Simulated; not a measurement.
# Nb2N: a line through an energy map

Aim: follow the energy of Nb₂N (P-3m1, No. 164; 3 atoms in the cell) along one coordinate, equal normal strain along x, y and z, with the other held at amplitude of mode 4 (164 cm⁻¹) = 0.000 Å.

Computed with an electronic-structure code (DFT PBEsol, scalar-relativistic, plane waves, PAW, unless a step's input says otherwise).

13 further runs of the same task are left out: 1 that didn't finish, 12 set aside as unsound or not needed. Runs told in other sessions of the task aren't counted.

### Step 1. Starting point

It takes space group P-3m1 (No. 164, trigonal). Conventional cell: a = 3.114 Å, b = 3.114 Å, c = 4.799 Å, α = 90.00°, β = 90.00°, γ = 120.00°. Around Nb (site symmetry 3m) lie 3 N at 2.15 Å. N (site symmetry -3m) has 6 Nb at 2.15 Å in its first shell of neighbours.

Structure file:

```
Nb N
1.0
     3.11420    0.00000    0.00000
    -1.55710    2.69698    0.00000
     0.00000    0.00000    4.79930
Nb N
2 1
Direct
  0.66667 0.33333 0.25388
  0.33333 0.66667 0.74612
  0.00000 0.00000 0.50000
```

It goes back to an entry of the Materials Project, which need not be the stable form.

This cell was relaxed beforehand with the same method: volume 13.44 Å³/atom, gap on the mesh none (metal).

### Step 2. The scan

The energy is mapped over a normal mode and a strain (zone-centre modes of the cell shown) (x along [1 0 0], y along [1 2 0], z along [0 0 1] of the conventional cell).

- amplitude of mode 4 (164 cm⁻¹), largest displacement in the unstrained cell: 11 values from −0.081 to 0.081 Å
- equal normal strain along x, y and z: 7 values from −2.50 to 2.50 %

Nothing else is relaxed (the pattern is fixed in fractional coordinates). Energies count from the relaxed high-symmetry cell. Points are written as (first, second).

The modes come from a phonon run on the reference cell, made beforehand.

Displacement patterns for an amplitude of 1 (Å):

```
atom      x1     y1     z1
 Nb1   1.000  0.000  0.000
 Nb2  -1.000  0.000  0.000
  N3   0.000  0.000  0.000
```

### Step 3. The run at (0.000 Å, −2.50 %)

input.yaml

```yaml
crystal:
  lattice:
    - [3.0363450254, 0.0, 0.0]
    - [-1.5181725127, 2.6295519266, 0.0]
    - [0.0, 0.0, 4.6793145154]
  atoms:
    - { symbol: Nb, position: [0.6666666667, 0.3333333333, 0.2538753015] }
    - { symbol: Nb, position: [0.3333333333, 0.6666666667, 0.7461246985] }
    - { symbol: "N", position: [0.0, 0.0, 0.5] }
basis:
  ecutwfc: 520.0
kpoints:
  mp_grid: { grid: [15, 15, 8] }
hamiltonian:
  xc: pbesol
  pseudopotentials: { kind: paw, paw: { folder: soft_1 } }
scf:
  occupations: { method: gaussian, width: 0.15 }
output:
  forces: true
  stress: true
  eigenvalues: true
```

Command:

```
dft run input.yaml --threads 2 --pin off --max-ram 4096MiB --backend cpu --events-out ev --progress --plain --runs-dir out
```

Standard output, shortened:

```text
Warning: <dir> the record states the generating functional pbe (its physics header spells it `PBE`), which answers neither for hamiltonian.xc's functional nor for the pbesol family's — results may be inconsistent (PPs are generated against a specific XC)
[...]
Warning: RAYON_NUM_THREADS=2 ignored (pool sized by the plan → 2); use --threads N
[...]
Pseudopotentials: kind: paw
Pseudopotential: Nb, paw, valence charge 13, recommended cutoff 420 eV (normal), <dir>
Pseudopotential: N, paw, valence charge 5, recommended cutoff 420 eV (normal), <dir>
Functional definition: PBEsol
[...]
Crystal: 3 atoms, lattice volume = 37.361 Å³
Basis set: ecut = 520 eV, 1013 PW (Γ), exchange–correlation on 48×48×72 points (8 copies of the dense FFT grid, shifted against one another)
Bands: 20, of which v1, the nominal top of the filled ones, is band 16 counted from 1 (15 counted from 0)
Symmetry: 12 space group operations
Space group: P-3m1 (ITA 164), of the structure as read, at distance tolerance 3.3e-5 Å
k-points: 192 of 1800
[...]
SCF iter   1: F=—  HF=-9373.206102 eV  |F-HF|=—  |Δ(HF+E_count)|=         —  Δρ=8.16e-2  dr2=3.50e0  ethr=3.10e-3  ⟨swp⟩=5.0  Hψ=16082  notcnv=0
[...]
SCF iter   7: F=-9372.065234 eV  HF=-9372.065234 eV  |F-HF|=3.24e-8  |Δ(HF+E_count)|=   4.04e-6  Δρ=1.68e-5  dr2=3.03e-8  ethr=3.23e-10  ⟨swp⟩=7.2  Hψ=18130  notcnv=0
[...]
SCF converged after 7 iterations
Free energy (F): -9372.065234 eV
[...]
E sigma→0 (E₀):  -9372.059723 eV
Entropy (-TS):   -0.011023 eV (-3.674 meV/atom)
Fermi energy:    20.187582 eV
[...]
--- Forces (eV/Å), atoms counted from 1 ---
  atom   1  Nb    -0.00000000    -0.00000000    -0.76779976
  atom   2  Nb     0.00000000     0.00000000     0.76779976
  atom   3  N      0.00000000    -0.00000000     0.00000000
[...]
--- Stress (GPa, compression-positive) ---
       24.673702       0.000000      -0.000000
        0.000000      24.673702       0.000000
       -0.000000      -0.000000      24.064175
  P = ⅓ Tr σ = 24.4705 GPa (244.705 kbar)
--- Band table (eV; the first three rows and the last of 192) ---
  k-point 0: bands = ["-35.0544", "-34.7782", "-12.0047", "-10.7769", "-10.7769", "-10.5814", "-10.5814", "-10.3798", "3.6228", "12.1986", "13.7796", "13.7796", "17.0524", "19.7076", "19.7810", "19.7810", "20.3279", "20.3279", "20.9617", "21.6171"]
[...]
```

Run time: 2.4 s. Hardware: 2 threads of Intel Xeon 6975P-C (Granite Rapids), shared host; peak memory 0.48 GiB.

That is 211 meV from the zero.

### Step 4. The run at (0.000 Å, −1.67 %)

Changes to input.yaml since step 3:

```diff
@@ -2,5 +2,5 @@
   lattice:
-    - [3.0363450254, 0.0, 0.0]
-    - [-1.5181725127, 2.6295519266, 0.0]
-    - [0.0, 0.0, 4.6793145154]
+    - [3.0621928856, 0.0, 0.0]
+    - [-1.5310964428, 2.6519368302, 0.0]
+    - [0.0, 0.0, 4.71914868]
   atoms:
```

Command:

```
dft run input.yaml --threads 2 --pin off --max-ram 4096MiB --backend cpu --events-out ev --progress --plain --runs-dir out
```

Standard output, shortened:

```text
Warning: <dir> the record states the generating functional pbe (its physics header spells it `PBE`), which answers neither for hamiltonian.xc's functional nor for the pbesol family's — results may be inconsistent (PPs are generated against a specific XC)
[...]
Warning: RAYON_NUM_THREADS=2 ignored (pool sized by the plan → 2); use --threads N
[...]
[... 4 set-up lines as earlier in the session ...]
[...]
Crystal: 3 atoms, lattice volume = 38.323 Å³
Basis set: ecut = 520 eV, 1049 PW (Γ), exchange–correlation on 48×48×72 points (8 copies of the dense FFT grid, shifted against one another)
Bands: 20, of which v1, the nominal top of the filled ones, is band 16 counted from 1 (15 counted from 0)
[... 1 set-up line as earlier in the session ...]
Space group: P-3m1 (ITA 164), of the structure as read, at distance tolerance 3.4e-5 Å
k-points: 192 of 1800
[...]
SCF iter   1: F=—  HF=-9373.355173 eV  |F-HF|=—  |Δ(HF+E_count)|=         —  Δρ=8.05e-2  dr2=3.59e0  ethr=3.10e-3  ⟨swp⟩=5.0  Hψ=15996  notcnv=0
[...]
SCF iter   7: F=-9372.184465 eV  HF=-9372.184464 eV  |F-HF|=3.61e-8  |Δ(HF+E_count)|=   4.28e-6  Δρ=1.65e-5  dr2=2.91e-8  ethr=3.23e-10  ⟨swp⟩=7.0  Hψ=18059  notcnv=0
[...]
SCF converged after 7 iterations
Free energy (F): -9372.184465 eV
[...]
E sigma→0 (E₀):  -9372.178761 eV
Entropy (-TS):   -0.011407 eV (-3.802 meV/atom)
Fermi energy:    19.631480 eV
[...]
--- Forces (eV/Å), atoms counted from 1 ---
  atom   1  Nb    -0.00000000    -0.00000000    -0.49332518
  atom   2  Nb     0.00000000     0.00000000     0.49332518
  atom   3  N     -0.00000000     0.00000000     0.00000000
[...]
--- Stress (GPa, compression-positive) ---
       15.559831       0.000000       0.000000
        0.000000      15.559831       0.000000
        0.000000       0.000000      15.154160
  P = ⅓ Tr σ = 15.4246 GPa (154.246 kbar)
--- Band table (eV; the first three rows and the last of 192) ---
  k-point 0: bands = ["-35.6462", "-35.3981", "-12.5168", "-11.3955", "-11.3955", "-11.2133", "-11.2133", "-11.0217", "3.1419", "11.7985", "13.3669", "13.3669", "16.4536", "19.1674", "19.2391", "19.2391", "19.7639", "19.7639", "20.3954", "21.0158"]
[...]
```

Run time: 2.6 s. Hardware: 2 threads of Intel Xeon 6975P-C (Granite Rapids), shared host; peak memory 0.48 GiB.

That is 92 meV from the zero.

### Step 5. Grid point (0.000 Å, −0.83 %)

Changes to input.yaml since step 4:

```diff
@@ -2,5 +2,5 @@
   lattice:
-    - [3.0621928856, 0.0, 0.0]
-    - [-1.5310964428, 2.6519368302, 0.0]
-    - [0.0, 0.0, 4.71914868]
+    - [3.0883521658, 0.0, 0.0]
+    - [-1.5441760829, 2.6745914314, 0.0]
+    - [0.0, 0.0, 4.7594627743]
   atoms:
```

Command:

```
dft run input.yaml --threads 2 --pin off --max-ram 4096MiB --backend cpu --events-out ev --progress --plain --runs-dir out
```

Standard output, shortened:

```text
Warning: <dir> the record states the generating functional pbe (its physics header spells it `PBE`), which answers neither for hamiltonian.xc's functional nor for the pbesol family's — results may be inconsistent (PPs are generated against a specific XC)
[...]
Warning: RAYON_NUM_THREADS=2 ignored (pool sized by the plan → 2); use --threads N
[...]
[... 4 set-up lines as earlier in the session ...]
[...]
Crystal: 3 atoms, lattice volume = 39.314 Å³
Basis set: ecut = 520 eV, 1085 PW (Γ), exchange–correlation on 48×48×72 points (8 copies of the dense FFT grid, shifted against one another)
Bands: 20, of which v1, the nominal top of the filled ones, is band 16 counted from 1 (15 counted from 0)
[... 2 set-up lines as earlier in the session ...]
k-points: 192 of 1800
[...]
SCF iter   1: F=—  HF=-9373.455196 eV  |F-HF|=—  |Δ(HF+E_count)|=         —  Δρ=7.94e-2  dr2=3.68e0  ethr=3.10e-3  ⟨swp⟩=5.0  Hψ=15937  notcnv=0
[...]
SCF iter   7: F=-9372.253961 eV  HF=-9372.253961 eV  |F-HF|=3.79e-8  |Δ(HF+E_count)|=   4.52e-6  Δρ=1.61e-5  dr2=3.07e-8  ethr=3.23e-10  ⟨swp⟩=6.9  Hψ=17999  notcnv=0
[...]
SCF converged after 7 iterations
Free energy (F): -9372.253961 eV
[...]
E sigma→0 (E₀):  -9372.248047 eV
Entropy (-TS):   -0.011828 eV (-3.943 meV/atom)
Fermi energy:    19.084196 eV
[...]
--- Forces (eV/Å), atoms counted from 1 ---
  atom   1  Nb    -0.00000000     0.00000000    -0.23872251
  atom   2  Nb     0.00000000    -0.00000000     0.23872251
  atom   3  N     -0.00000000     0.00000000     0.00000000
[...]
--- Stress (GPa, compression-positive) ---
        7.315621       0.000000       0.000000
        0.000000       7.315621       0.000000
        0.000000       0.000000       7.075062
  P = ⅓ Tr σ = 7.2354 GPa (72.354 kbar)
--- Band table (eV; the first three rows and the last of 192) ---
  k-point 0: bands = ["-36.2312", "-36.0085", "-13.0262", "-12.0043", "-12.0043", "-11.8347", "-11.8347", "-11.6524", "2.6763", "11.4071", "12.9619", "12.9619", "15.8700", "18.6357", "18.7054", "18.7054", "19.2088", "19.2088", "19.8376", "20.4238"]
[...]
```

It took 2.6 s on 2 threads of Intel Xeon 6975P-C (Granite Rapids), shared host; peak memory 0.49 GiB.

Energy on the map's scale: 22 meV.

### Step 6. The run at (0.000 Å, 0.83 %)

Changes to input.yaml since step 5:

```diff
@@ -2,5 +2,5 @@
   lattice:
-    - [3.0883521658, 0.0, 0.0]
-    - [-1.5441760829, 2.6745914314, 0.0]
-    - [0.0, 0.0, 4.7594627743]
+    - [3.1400478862, 0.0, 0.0]
+    - [-1.5700239431, 2.7193612386, 0.0]
+    - [0.0, 0.0, 4.8391311035]
   atoms:
```

Command:

```
dft run input.yaml --threads 2 --pin off --max-ram 4096MiB --backend cpu --events-out ev --progress --plain --runs-dir out
```

Standard output, shortened:

```text
Warning: <dir> the record states the generating functional pbe (its physics header spells it `PBE`), which answers neither for hamiltonian.xc's functional nor for the pbesol family's — results may be inconsistent (PPs are generated against a specific XC)
[...]
Warning: RAYON_NUM_THREADS=2 ignored (pool sized by the plan → 2); use --threads N
[...]
[... 4 set-up lines as earlier in the session ...]
[...]
Crystal: 3 atoms, lattice volume = 41.321 Å³
Basis set: ecut = 520 eV, 1103 PW (Γ), exchange–correlation on 48×48×72 points (8 copies of the dense FFT grid, shifted against one another)
Bands: 20, of which v1, the nominal top of the filled ones, is band 16 counted from 1 (15 counted from 0)
[... 1 set-up line as earlier in the session ...]
Space group: P-3m1 (ITA 164), of the structure as read, at distance tolerance 3.5e-5 Å
k-points: 192 of 1800
[...]
SCF iter   1: F=—  HF=-9373.517642 eV  |F-HF|=—  |Δ(HF+E_count)|=         —  Δρ=7.77e-2  dr2=3.87e0  ethr=3.10e-3  ⟨swp⟩=5.0  Hψ=15716  notcnv=0
[...]
SCF iter   8: F=-9372.255308 eV  HF=-9372.255308 eV  |F-HF|=2.52e-9  |Δ(HF+E_count)|=   4.52e-8  Δρ=3.73e-6  dr2=5.93e-9  ethr=3.23e-10  ⟨swp⟩=6.2  Hψ=16031  notcnv=0
[...]
SCF converged after 8 iterations
Free energy (F): -9372.255308 eV
[...]
E sigma→0 (E₀):  -9372.248936 eV
Entropy (-TS):   -0.012745 eV (-4.248 meV/atom)
Fermi energy:    18.046478 eV
[...]
--- Forces (eV/Å), atoms counted from 1 ---
  atom   1  Nb     0.00000000    -0.00000000     0.20241592
  atom   2  Nb     0.00000000     0.00000000    -0.20241592
  atom   3  N      0.00000000     0.00000000     0.00000000
[...]
--- Stress (GPa, compression-positive) ---
       -6.414038       0.000000       0.000000
       -0.000000      -6.414038      -0.000000
        0.000000      -0.000000      -6.427361
  P = ⅓ Tr σ = -6.4185 GPa (-64.185 kbar)
--- Band table (eV; the first three rows and the last of 192) ---
  k-point 0: bands = ["-37.3463", "-37.1664", "-14.0064", "-13.1579", "-13.1579", "-13.0110", "-13.0110", "-12.8449", "1.8137", "10.6712", "12.1976", "12.1976", "14.7792", "17.6274", "17.6928", "17.6928", "18.1564", "18.1564", "18.7791", "19.3012"]
[...]
```

Run time: 2.7 s. Hardware: 2 threads of Intel Xeon 6975P-C (Granite Rapids), shared host; peak memory 0.5 GiB.

That is 21 meV from the zero.

### Step 7. Grid point (0.000 Å, 2.50 %)

Changes to input.yaml since step 6:

```diff
@@ -2,5 +2,5 @@
   lattice:
-    - [3.1400478862, 0.0, 0.0]
-    - [-1.5700239431, 2.7193612386, 0.0]
-    - [0.0, 0.0, 4.8391311035]
+    - [3.1920550267, 0.0, 0.0]
+    - [-1.5960275133, 2.7644007434, 0.0]
+    - [0.0, 0.0, 4.9192793624]
   atoms:
```

Command:

```
dft run input.yaml --threads 2 --pin off --max-ram 4096MiB --backend cpu --events-out ev --progress --plain --runs-dir out
```

Standard output, shortened:

```text
Warning: <dir> the record states the generating functional pbe (its physics header spells it `PBE`), which answers neither for hamiltonian.xc's functional nor for the pbesol family's — results may be inconsistent (PPs are generated against a specific XC)
[...]
Warning: RAYON_NUM_THREADS=2 ignored (pool sized by the plan → 2); use --threads N
[...]
[... 4 set-up lines as earlier in the session ...]
[...]
Crystal: 3 atoms, lattice volume = 43.408 Å³
Basis set: ecut = 520 eV, 1141 PW (Γ), exchange–correlation on 48×48×80 points (8 copies of the dense FFT grid, shifted against one another)
Bands: 20, of which v1, the nominal top of the filled ones, is band 16 counted from 1 (15 counted from 0)
[... 2 set-up lines as earlier in the session ...]
k-points: 192 of 1800
[...]
SCF iter   1: F=—  HF=-9373.421705 eV  |F-HF|=—  |Δ(HF+E_count)|=         —  Δρ=7.62e-2  dr2=4.07e0  ethr=3.10e-3  ⟨swp⟩=5.0  Hψ=15482  notcnv=0
[...]
SCF iter   8: F=-9372.097877 eV  HF=-9372.097877 eV  |F-HF|=4.64e-9  |Δ(HF+E_count)|=   6.65e-8  Δρ=4.30e-6  dr2=9.90e-9  ethr=3.23e-10  ⟨swp⟩=6.1  Hψ=16069  notcnv=0
[...]
SCF converged after 8 iterations
Free energy (F): -9372.097877 eV
[...]
E sigma→0 (E₀):  -9372.090993 eV
Entropy (-TS):   -0.013769 eV (-4.590 meV/atom)
Fermi energy:    17.057899 eV
[...]
--- Forces (eV/Å), atoms counted from 1 ---
  atom   1  Nb    -0.00000000    -0.00000000     0.57317280
  atom   2  Nb     0.00000000     0.00000000    -0.57317280
  atom   3  N      0.00000000    -0.00000000     0.00000000
[...]
--- Stress (GPa, compression-positive) ---
      -17.286075      -0.000000       0.000000
        0.000000     -17.286075      -0.000000
        0.000000      -0.000000     -17.173341
  P = ⅓ Tr σ = -17.2485 GPa (-172.485 kbar)
--- Band table (eV; the first three rows and the last of 192) ---
  k-point 0: bands = ["-38.4145", "-38.2694", "-14.9567", "-14.2559", "-14.2559", "-14.1288", "-14.1288", "-13.9766", "1.0161", "9.9780", "11.4739", "11.4739", "13.7591", "16.6668", "16.7272", "16.7272", "17.1541", "17.1541", "17.7698", "18.2316"]
[...]
```

Run time: 2.8 s. Hardware: 2 threads of Intel Xeon 6975P-C (Granite Rapids), shared host; peak memory 0.51 GiB.

On the map this point reads 178 meV.

### Step 8. The line in numbers

```
equal normal strain along x, y and z (%)  step  energy (meV)  slope (meV per %)  pressure (GPa)  largest force on an atom (eV/Å)
                                   −2.50     3           211               −176            24.5                             0.77
                                   −1.67     4            92               −113            15.4                             0.49
                                   −0.83     5            22                −54             7.2                             0.24
                                    0.00     –             0                  0             0.0                             0.01
                                    0.83     6            21                 49            −6.4                             0.20
                                    1.67     –            82                 95           −12.2                             0.40
                                    2.50     7           178                137           −17.2                             0.57
```

Energies count from the relaxed high-symmetry cell. Rows without a step come from runs not printed here or follow by symmetry. Slopes come from the forces (and the stress, where the cell changes), not from differences of energies.

**Reading.** The lowest point computed on the line is at 0.00 %, 0 meV from the zero. A fit to energies and slopes at the lowest point and its two neighbours puts the minimum at 0.000 %, with a curvature of about 62 meV per %². The highest point computed, at −2.50 %, lies 211 meV above the lowest. This is one cut through a surface in two coordinates; it holds the lowest point sampled, which need not be a minimum. A rigid map gives upper bounds: relaxing the other coordinates can only lower a point. The final runs have no spin polarisation, so a magnetic state may lie lower.
